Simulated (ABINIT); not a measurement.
LuH2:

```xyz
3
Lattice="0.0000 2.5165 2.5165 2.5165 0.0000 2.5165 2.5165 2.5165 0.0000" Properties=species:S:1:pos:R:3 pbc="T T T"
Lu    0.0000    0.0000    0.0000
H     3.7748    3.7748    3.7748
H     1.2583    1.2583    1.2583
```

Program: ABINIT 10.8.3 (patched build). Alike in all runs: no spin polarisation; cell as given; smearing fermi-dirac 0.05 eV.

Question: Order these runs on this cell by their pressure, lowest first.
A. level WC; potentials or basis JTH PAW PBE v2.0; k mesh 9 × 9 × 9; cutoff (eV) 816; fine-grid cutoff 1414.99 eV; mesh quality not flagged
B. level r2SCAN; potentials or basis JTH PAW PBE v2.0; k mesh 5 × 5 × 5; cutoff (eV) 980; fine-grid cutoff 1578.26 eV; mesh quality coarse
C. level LDA; potentials or basis JTH PAW LDA v2.0; k mesh 4 × 4 × 4; cutoff (eV) 816; fine-grid cutoff 1414.99 eV; mesh quality coarse

Answer: C (-6.9 GPa), A (-3.7 GPa), B (-1.5 GPa).

Caveats: some runs use coarse meshes; the PAW data sets were made with another functional, which shifts forces and pressure a little (some runs).

Runs at the PBE level aren't shown here.

Wall time of the runs with 3 atoms in the input: LDA single point, 28 s; r2SCAN single point, 3 min; WC band structure, 5.1 min. They ran on one thread of Arm Neoverse V2. Launch command: `abinit run.abi > log 2>&1`. The times give a sense of scale, and aren't a controlled comparison. The hosts were shared with other jobs, which can slow a run.
